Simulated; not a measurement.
# CSO (R3m) in the unnamed code: settings compared

The runs below take CSO through projected density of states, elastic constants, band structure, with PBEsol+D3(BJ), r2SCAN+rVV10, revPBE.

Program: the unnamed code. These are calculated values, not measurements. Logs are shortened: lines on timing, memory, paths and dates and some standing lists are left out, and cuts for length are marked.

### 1 The crystal as given

The structure is trigonal, space group R3m (No. 160). The conventional cell has a = 6.588 Å, b = 6.588 Å, c = 6.071 Å, α = 90.00°, β = 90.00°, γ = 120.00°. S (site symmetry 3m) has 1 C at 1.56 Å as nearest neighbours. O (site symmetry 3m) has 1 C at 1.18 Å as nearest neighbours. C (site symmetry 3m) has 1 O at 1.18 Å as nearest neighbours.

The cell comes from a database or a generator and needn't be the stable form of this composition.

### 2 Projected density of states, PBEsol+D3(BJ) (volume scaled by 1.15)

The input, input.yaml:

```yaml
crystal:
  lattice:
    - [3.4510778904, 1.992480749, 2.1200203227]
    - [-3.4510778904, 1.992480749, 2.1200203227]
    - [0.0, -3.984961498, 2.1200203227]
  atoms:
    - { symbol: S, position: [0.541004, 0.541004, 0.541004] }
    - { symbol: O, position: [0.991493, 0.991493, 0.991493] }
    - { symbol: C, position: [0.797703, 0.797703, 0.797703] }
hamiltonian:
  xc: pbesol
  pseudopotentials: { kind: paw, source: jth, xc_functional: pbe }
  dispersion: d3bj
kpoints:
  mp_grid: { grid: [7, 7, 7] }
scf:
  occupations: { method: cold, width: 0.05 }
  n_extra_bands: 7
output:
  forces: true
  stress: true
  eigenvalues: true
  dos: { projected: true, de: 0.05, nscf_kmesh: { grid: [11, 11, 11] } }
  write_density: true
  write_potential: true
  elf: true
  volumetric_format: npy
```

Potentials or basis: JTH PAW.

On the command line:

```bash
dft run input.yaml --threads 2 --pin off --max-ram 5120MiB --backend cpu --events-out ev --progress --plain --runs-dir out
```

Output:

```text
Warning: the checks of this S dataset prove no rule for summing its radial tables, as where they were carried onto another mesh than they were made on, and Gregory's rule is taken, under which a leading mesh point left out moves its sums only by what lay on the interval it spanned. That does not make them correct, and they differ from Quantum ESPRESSO's on this file; a re-export a fraction of a mesh step off can move them. hamiltonian.pseudopotentials.radial_quadrature: simpson_from_first_knot sums it by `pw.x`'s rule; on a PAW file no value gives `pw.x`'s numbers. What more to know: hamiltonian.pseudopotentials.radial_quadrature, in the input reference
Warning: the checks of this O dataset prove no rule for summing its radial tables, as where they were carried onto another mesh than they were made on, and Gregory's rule is taken, under which a leading mesh point left out moves its sums only by what lay on the interval it spanned. That does not make them correct, and they differ from Quantum ESPRESSO's on this file; a re-export a fraction of a mesh step off can move them. hamiltonian.pseudopotentials.radial_quadrature: simpson_from_first_knot sums it by `pw.x`'s rule; on a PAW file no value gives `pw.x`'s numbers. What more to know: hamiltonian.pseudopotentials.radial_quadrature, in the input reference
Warning: the checks of this C dataset prove no rule for summing its radial tables, as where they were carried onto another mesh than they were made on, and Gregory's rule is taken, under which a leading mesh point left out moves its sums only by what lay on the interval it spanned. That does not make them correct, and they differ from Quantum ESPRESSO's on this file; a re-export a fraction of a mesh step off can move them. hamiltonian.pseudopotentials.radial_quadrature: simpson_from_first_knot sums it by `pw.x`'s rule; on a PAW file no value gives `pw.x`'s numbers. What more to know: hamiltonian.pseudopotentials.radial_quadrature, in the input reference
Warning: RAYON_NUM_THREADS=2 ignored (pool sized by the plan → 2); use --threads N
scf.n_extra_bands = 7 over 8 filled bands (N_el = 16.0): the run solves 15 bands
Engine: dft, aarch64-unknown-linux-gnu
Pseudopotentials: kind: paw
Pseudopotential: S, paw, valence charge 6, recommended cutoff 780 eV (normal), S.paw
Pseudopotential: O, paw, valence charge 6, recommended cutoff 1380 eV (normal), O.paw
Pseudopotential: C, paw, valence charge 4, recommended cutoff 780 eV (normal), C.paw
Functional definition: PBEsol
  exchange = pbesol_x
  correlation = pbesol_c
Crystal: 3 atoms, lattice volume = 87.466 Å³
Basis set: ecut = 1380 eV, 10213 PW (Γ), exchange–correlation on 160×160×160 points (8 copies of the dense FFT grid, shifted against one another)
Bands: 15, of which v1, the nominal top of the filled ones, is band 8 counted from 1 (7 counted from 0)
Symmetry: 6 space group operations
Space group: R3m (ITA 160), of the structure as read, at distance tolerance 4.4e-5 Å
k-points: 44 of 343 (time reversal used)
Non-local potential: S, projectors of the file, l = 0: 2, l = 1: 2
Non-local potential: O, projectors of the file, l = 0: 2, l = 1: 2
Non-local potential: C, projectors of the file, l = 0: 2, l = 1: 2
PAW form: soft (Blöchl's): semilocal exchange-correlation on the pseudo side does not see the compensation charge
PAW frozen core: S, regenerated for the run's functional, and the local potential with it (the file was generated under x = pbe(κ = 0.804, μ = 0.2195149727645171), c = pbe(β = 0.06672455060314922))
PAW frozen core: O, regenerated for the run's functional, and the local potential with it (the file was generated under x = pbe(κ = 0.804, μ = 0.2195149727645171), c = pbe(β = 0.06672455060314922))
PAW frozen core: C, regenerated for the run's functional, and the local potential with it (the file was generated under x = pbe(κ = 0.804, μ = 0.2195149727645171), c = pbe(β = 0.06672455060314922))
PAW one-centre angular grid: S, 110 points (default); XC on 64 Gauss nodes
PAW one-centre angular grid: O, 110 points (default); XC on 64 Gauss nodes
PAW one-centre angular grid: C, 110 points (default); XC on 64 Gauss nodes
Initial density: superposition of atomic densities (chi_scale 0.1, normalization cell, long waves kept (reshape's long-wave potential 0.12 eV rms))
Initial wavefunctions: pseudopotential atomic-orbital guess
Functional: x = pbesol(κ = 0.804, μ = 0.12345679012345678), c = pbesol(β = 0.046)
SCF iter   1: F=—  HF=-1691.613006 eV  |F-HF|=—  |Δ(HF+E_count)|=         —  Δρ=5.49e-2  dr2=1.72e0  ethr=3.10e-3  ⟨swp⟩=12.6  Hψ=7852  notcnv=0  defer=7
preconditioner: auto → none  [insulator: Δε(μ)=4.727 eV  Ē_g=12.846 eV  σ=0.050 eV  W_gap=1.00  n_scr=12 (ndim 8)  ℏωp=14.9 eV  f_vac=0.192  D(μ)=0.00/eV (n_scr^D=0)  ε∞_Penn≈2.3]
SCF iter   2: F=—  HF=-1691.167485 eV  |F-HF|=—  |Δ(HF+E_count)|=   4.46e-1  S|Δr|=    0.00e0  Δρ=3.12e-2  dr2=6.49e-1  ethr=3.10e-3  ⟨swp⟩=3.5  Hψ=1833  notcnv=0  defer=87
[... 8 lines left out ...]
SCF 1 converged in 10 iterations: F = -1691.023373 eV  dr2 = 3.46e-9
NSCF: frozen V_eff on 146 k-points
SCF converged after 10 iterations
Stability not checked: this state was not tested for a lower state beside it, because cold or Methfessel-Paxton smearing, or corrected tetrahedra, fill the levels in a way that the test cannot read (fill_not_monotonic; see scf.lower_state_search)
Free energy (F): -1691.023373 eV
Harris-Foulkes:  -1691.023373 eV  (|F-HF|=1.94e-9)
Internal energy: -1691.023373 eV  (E = F + TS)
E sigma→0 (E₀):  -1691.023373 eV
Fermi energy:    -0.174482 eV
Step filling:    the computed levels leave a gap of 4.5269 eV = 90.5 smearing widths at the electron count; against every level under it full and every level over it empty, smearing changes F+E_penalty+E_count by +0.00e0 meV and its σ→0 estimate by +0.00e0 meV
--- Per-component energies (eV) ---
  E_band       = -143.016675
  E_kinetic    = 405.411251
  E_local      = -1111.780869  (includes V_loc(G=0)·N_el)
  E_nonlocal   = 102.077135
  E_hartree    = 368.118805
  E_xc         = -230.475129
  E_vxc        = -258.511432  (∫ρ·V_xc dr)
  E_paw        = -809.106096  (= ΣΔE_a)
  E_vpaw       = -16.450876  (= ΣTr[D̂ρ^β])
  E_aug_tail   = -0.000001  (compensation charges beyond the density's cutoff)
  E_ewald      = -415.206139
  E_disp       = -0.180667  (pairwise vdW)
  E_core_change = 0.118336  (= ΣΔE_core)
  E_smearing   = -0.000000  (= −TS)
  E_closure    = -0.000000  (closes the sum)
  Σ components = -1691.023373   (vs F -1691.023373, Δ=0.00e0)
--- Forces (eV/Å), atoms counted from 1 ---
  atom   1  S     -0.00000000    -0.00000000     3.13532563
  atom   2  O      0.00000000     0.00000000    -5.28320580
  atom   3  C     -0.00000000    -0.00000000     2.14786783
  max |Σ_I F_I| component: 1.23e-5 eV/Å
--- Stress (GPa, compression-positive) ---
       -0.481974      -0.000000       0.000000
       -0.000000      -0.481974       0.000000
        0.000000       0.000000     -21.982684
  P = ⅓ Tr σ = -7.6489 GPa (-76.489 kbar)
--- Band table (eV; the first three rows and the last of 44) ---
  k-point 0: bands = ["-22.8203", "-15.3339", "-8.8937", "-6.5116", "-6.1486", "-6.1486", "-2.5666", "-2.5666", "2.0565", "2.0565", "2.7480", "5.3267", "8.8045", "8.8045", "10.1918"]
  k-point 1: bands = ["-22.8192", "-15.3331", "-8.8486", "-6.5889", "-6.1834", "-6.1506", "-2.6130", "-2.5484", "2.0708", "2.1198", "3.0280", "5.3317", "8.4761", "8.6660", "9.9019"]
  k-point 2: bands = ["-22.8169", "-15.3312", "-8.7357", "-6.7779", "-6.2533", "-6.1549", "-2.7114", "-2.5070", "2.1024", "2.2973", "3.7161", "5.3572", "7.8044", "7.9575", "9.9982"]
  k-point 43: bands = ["-22.8076", "-15.2823", "-8.6931", "-6.8649", "-6.3985", "-6.3897", "-2.8294", "-2.8051", "2.5708", "2.5928", "4.3169", "6.7676", "6.9968", "8.4001", "9.2567"]
```

dos.tsv:

```text
# E-E_F[eV]	g_bin_mean(E)[states/eV]	N(E)
# format = dft-dos/2
# fermi_ev = -0.178566
# fermi_mp_grid = 11 11 11
# fermi_mp_shift = 0 0 0
# nscf_kmesh_grid = 11 11 11
# nscf_kmesh_shift = 0 0 0
# g_bin_mean(E): the states in a bin one row spacing wide, centred on E, divided by that spacing. States that the method places at a single energy (under output.dos.method: tetrahedron, those of a tetrahedron whose four corners have one energy) are counted whole in the row whose bin holds that energy (on the edge of two bins, in the lower row). The sum of g_bin_mean over a run of rows, times the row spacing, is the number of states from half a spacing under the first of them to half a spacing over the last (a plain sum, not the trapezoid rule).
-23.141686	0.000000e0	0.000000e0
-23.091686	0.000000e0	0.000000e0
-23.041686	0.000000e0	0.000000e0
-22.991686	0.000000e0	0.000000e0
-22.941686	0.000000e0	0.000000e0
-22.891686	0.000000e0	0.000000e0
[... 681 lines left out ...]
11.208314	0.000000e0	3.000000e1
11.258314	0.000000e0	3.000000e1
```

pdos.tsv:

```text
# format = dft-pdos/7
# g_bin_mean(E): the states in a bin one row spacing wide, centred on E, divided by that spacing. States that the method places at a single energy (under output.dos.method: tetrahedron, those of a tetrahedron whose four corners have one energy) are counted whole in the row whose bin holds that energy (on the edge of two bins, in the lower row). The sum of g_bin_mean over a run of rows, times the row spacing, is the number of states from half a spacing under the first of them to half a spacing over the last (a plain sum, not the trapezoid rule).
[... 15 lines left out ...]
-22.891686	0.000000e0
[... 4166 lines left out ...]
11.208314	0.000000e0	0.000000e0	0.000000e0	0.000000e0
11.258314	0.000000e0	0.000000e0	0.000000e0	0.000000e0
```

It took 77 s on 2 threads of Arm Neoverse V1, shared host; peak memory 1.2 GiB.

Results:

- Free energy: -1691.0234 eV
- Pressure: -7.6 GPa
- Largest force: 5.283 eV/Å
- Band gap on the k mesh: 4.53 eV, indirect (least direct gap 4.60 eV)

Forces on the atoms (eV/Å):
```
S    0.000  0.000  3.135
O    0.000  0.000 -5.283
C    0.000  0.000  2.148
```

States per cell in windows of 0.5 eV (zero at the valence-band top; states under -8 eV left out):
```
from (eV)  total  S 3p  O 2p  C 2p  C 2s  S 3s  O 2s
     -8.0   0.00  0.00  0.00  0.00  0.00  0.00  0.00
     -7.5   0.00  0.00  0.00  0.00  0.00  0.00  0.00
     -7.0   0.00  0.00  0.00  0.00  0.00  0.00  0.00
     -6.5   2.00  0.17  0.87  0.01  0.23  0.31  0.38
     -6.0   0.00  0.00  0.00  0.00  0.00  0.00  0.00
     -5.5   0.00  0.00  0.00  0.00  0.00  0.00  0.00
     -5.0   0.06  0.02  0.01  0.01  0.00  0.01  0.00
     -4.5   2.18  0.71  0.58  0.30  0.08  0.37  0.08
     -4.0   3.77  0.23  2.02  1.44  0.00  0.02  0.00
     -3.5   0.00  0.00  0.00  0.00  0.00  0.00  0.00
     -3.0   0.00  0.00  0.00  0.00  0.00  0.00  0.00
     -2.5   0.00  0.00  0.00  0.00  0.00  0.00  0.00
     -2.0   0.00  0.00  0.00  0.00  0.00  0.00  0.00
     -1.5   0.00  0.00  0.00  0.00  0.00  0.00  0.00
     -1.0   0.00  0.00  0.00  0.00  0.00  0.00  0.00
     -0.5   4.00  2.87  0.89  0.21  0.00  0.00  0.00
      0.0   0.00  0.00  0.00  0.00  0.00  0.00  0.00
      0.5   0.00  0.00  0.00  0.00  0.00  0.00  0.00
      1.0   0.00  0.00  0.00  0.00  0.00  0.00  0.00
      1.5   0.00  0.00  0.00  0.00  0.00  0.00  0.00
      2.0   0.00  0.00  0.00  0.00  0.00  0.00  0.00
      2.5   0.00  0.00  0.00  0.00  0.00  0.00  0.00
      3.0   0.00  0.00  0.00  0.00  0.00  0.00  0.00
      3.5   0.00  0.00  0.00  0.00  0.00  0.00  0.00
      4.0   0.02  0.00  0.00  0.01  0.00  0.00  0.00
      4.5   3.86  0.84  0.84  1.91  0.01  0.00  0.00
      5.0   0.14  0.03  0.03  0.06  0.01  0.00  0.00
      5.5   0.16  0.03  0.01  0.01  0.05  0.00  0.00
      6.0   0.84  0.24  0.05  0.02  0.29  0.03  0.02
      6.5   0.85  0.26  0.04  0.02  0.29  0.04  0.01
      7.0   0.15  0.04  0.01  0.00  0.05  0.01  0.00
      7.5   0.65  0.13  0.01  0.04  0.04  0.02  0.00
```

Caveat: odd divisions of the mesh miss points on the zone boundary, where band edges often lie, so the gap on the mesh can be too wide. A k mesh can miss the band edges.

[end of part 1 of 2]
